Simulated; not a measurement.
Write a Python script for the program's Python interface that makes a relaxation of the ions of H4BrN, space group P-43m. Level of theory: LDA, PAW, the default cutoff (420 eV here), 4×4×4 k-points, fixed occupations.

```
H Br N
1.0
     4.00000    0.00000    0.00000
     0.00000    4.00000    0.00000
     0.00000    0.00000    4.00000
H Br N
4 1 1
Direct
  0.14800 0.14800 0.14800
  0.14800 0.85200 0.85200
  0.85200 0.85200 0.14800
  0.85200 0.14800 0.85200
  0.50000 0.50000 0.50000
  0.00000 0.00000 0.00000
```

`h4brn.py`:
```python
'''Geometry optimisation of H4BrN from a disturbed start.'''

import dft as az
from ase import Atoms
from ase.data import atomic_numbers
from ase.io import write
import numpy as np
from pymatgen.core import Lattice, Structure
from pymatgen.io.ase import AseAtomsAdaptor
import spglib

XC = 'lda'
MESH = (4, 4, 4)
FORCE_TOL = 0.005


def main() -> None:
    pmg_structure = Structure(
        Lattice([[4.0, 0.0, 0.0], [0.0, 4.0, 0.0], [0.0, 0.0, 4.0]]),
        ['H', 'H', 'H', 'H', 'Br', 'N'],
        [
            [0.148, 0.148, 0.148],
            [0.148, 0.852, 0.852],
            [0.852, 0.852, 0.148],
            [0.852, 0.148, 0.852],
            [0.5, 0.5, 0.5],
            [0.0, 0.0, 0.0],
        ],
    )
    cell = az.Crystal.from_ase(AseAtomsAdaptor.get_atoms(pmg_structure))
    # a displaced start

    job = cell.move(0, to=[0.148, 0.148, 0.1855]).calculation()
    job = job.functional(XC)
    job = job.occupations(az.OccupationsMethod.FIXED)
    job = job.kpoints(*MESH)
    job = job.pseudopotentials('paw')
    job = job.relax(force_tolerance=FORCE_TOL)
    steps = []


    def collect(event):
        if event['event'] == 'relax_step':
            steps.append(event['data'])


    done = job.session().plan().execute(on_event=collect)
    report = done.report
    print('step   energy (eV)     max comp. (eV/A)  SCF')
    for s in steps:
        print(f'{s["step"]:4d} {s["lagrangian_ev"]:15.5f} {s["allowed_force_max_ev_ang"]:12.4f} {s["n_scf"]:5d}')

    first, last = steps[0], steps[-1]
    symbols = [site.symbol for site in done.lattice.sites]
    print(f'energy gained {first["lagrangian_ev"] - last["lagrangian_ev"]:.4f} eV in {len(steps) - 1} steps')

    relaxed = Atoms(symbols, positions=[site.position_ang for site in done.lattice.sites], cell=done.lattice.cell_ang, pbc=True)
    write('relaxed.extxyz', relaxed, format='extxyz')

    fractions = [site.position_frac for site in done.lattice.sites]
    numbers = [atomic_numbers[s] for s in symbols]
    for tolerance in (1e-3, 1e-2, 1e-1):
        print(f'space group at {tolerance} A:', spglib.get_spacegroup((done.lattice.cell_ang, fractions, numbers), symprec=tolerance))

    print('atom   start x y z (A)              end x y z (A)')
    for symbol, a, b in zip(symbols, first['positions_ang'], last['positions_ang']):
        print(f'{symbol:3s}', ' '.join(f'{v:8.4f}' for v in a), '  ', ' '.join(f'{v:8.4f}' for v in b))

    energy = report['free_energy_ev']
    print('H4BrN: {:.6f} eV = {:.6f} Ry = {:.6f} Ha'.format(energy, energy / 13.605693, energy / 27.211386))
    print('Fermi level {:.4f} eV, {} k-points, {} symmetry operations'.format(report['fermi_energy_ev'], report['n_kpoints'], report['n_symmetry_ops']))


if __name__ == '__main__':
    main()
```

```console
$ python h4brn.py
DeckWarning: basis.ecutwfc = 420 eV, auto-derived from the records' recommended cutoffs: set by H (normal level)
step   energy (eV)     max comp. (eV/A)  SCF
   1     -3133.49142       1.9806     6
   2     -3133.58474       0.8592     5
   3     -3133.60439       0.3664     5
   4     -3133.61808       0.0047     5
   5     -3133.61808       0.0048     3
   6     -3133.61811       0.0017     5
energy gained 0.1267 eV in 5 steps
space group at 0.001 A: Cm (8)
space group at 0.01 A: P-43m (215)
space group at 0.1 A: P-43m (215)
atom   start x y z (A)              end x y z (A)
H     0.5920   0.5920   0.7420      0.6060   0.6060   0.6319
H     0.5920   3.4080   3.4080      0.6067   3.3941   3.4187
H     3.4080   3.4080   0.5920      3.3934   3.3934   0.6308
H     3.4080   0.5920   3.4080      3.3941   0.6067   3.4187
Br    2.0000   2.0000   2.0000      1.9997   1.9997   2.0249
N     0.0000   0.0000   0.0000      0.0000   0.0000   0.0250
H4BrN: -3133.618113 eV = -230.316685 Ry = -115.158343 Ha
Fermi level 0.8410 eV, 24 k-points, 2 symmetry operations
```
(Warnings from the package without file and line.)

`relaxed.extxyz`, as written:
```text
6
Lattice="4.0 0.0 0.0 0.0 4.0 0.0 0.0 0.0 4.0" Properties=species:S:1:pos:R:3 pbc="T T T"
H        0.60603761       0.60603761       0.63189835
H        0.60667214       3.39407829       3.41869905
H        3.39344572       3.39344572       0.63075225
H        3.39407829       0.60667214       3.41869905
Br       1.99972201       1.99972201       2.02493729
N        0.00004422       0.00004422       0.02501401
```

What to keep in mind:
- Absolute energies stand on the zero of these potentials, so only differences at equal settings mean something. A total without «per atom» is that of the cell as typed.
- With fixed filling the reported Fermi level is the top filled level among the k-points of the SCF.
- An absolute Fermi energy rests on an arbitrary zero of the periodic potential and has no direct meaning.
- Energies along a relaxation are free energies. A last row that repeats the one before re-solves the same geometry more tightly.
- The structure is a deposited one; some such entries were measured under pressure or heat, so a shift against it needn't be the functional's error alone.
- Timing: 8.3 s on 1 thread of Arm Neoverse V2, on a shared host, peak memory 0.43 GiB.

(Lines on the test bed's own set-up are left out of the output.)
